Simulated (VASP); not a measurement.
Write the native input for VASP 6.6.1 that does the following.

* Task: single point
* Functional: r2SCAN
* Potentials or basis: VASP PAW PBE potentials, release 64 (Ga_d, Sb)
* Cutoff: 520 eV
* k mesh: 12 × 12 × 6
* Occupations: gaussian, width 0.1 eV
* Spin: no spin polarisation
* Further INCAR settings: ALGO = Normal; EDIFF = 1e-07

The structure of GaSb lies in POSCAR:

```
GaSb
1.0
    4.3073000000      0.0000000000      0.0000000000
   -2.1536500000      3.7302300000      0.0000000000
    0.0000000000      0.0000000000      7.1061000000
Ga Sb
2 2
Direct
    0.6666700000      0.3333300000      0.5005400000
    0.3333300000      0.6666700000      0.0005400000
    0.6666700000      0.3333300000      0.8743600000
    0.3333300000      0.6666700000      0.3743600000
```

Measurements of this composition are mostly on another form, of space group No. 216.

These files were run (other wordings do the same):

INCAR

```
  PREC = Accurate
  ENCUT = 520
  EDIFF = 1E-7
  ISMEAR = 0
  SIGMA = 0.1
  LREAL = F
  LASPH = T
  NELM = 60
  ALGO = Normal
  ISIF = 2
  LWAVE = F
  LCHARG = F
  METAGGA = R2SCAN
  LMIXTAU = T
```

KPOINTS

```
regular mesh
0
Gamma
  12 12 6
```

Potentials or basis: VASP PAW PBE potentials, release 64 (Ga_d, Sb).

Launch:

```console
$ cat potpaw_PBE.64/Ga_d/POTCAR potpaw_PBE.64/Sb/POTCAR > POTCAR
$ mpirun -np 1 vasp_std > vasp.out
```

It gave:

* Pressure: 0.6 GPa
* Band gap on the k mesh: 0.43 eV, direct

Caveat: the PAW data sets were made with another functional, which shifts forces and pressure a little; spin-orbit coupling is left out, which moves the levels of the heavy elements.

Wall time 13 min on 1 thread of Intel(R) Xeon(R) 6975P-C (Granite Rapids) (shared host), peak memory 0.54 GiB.
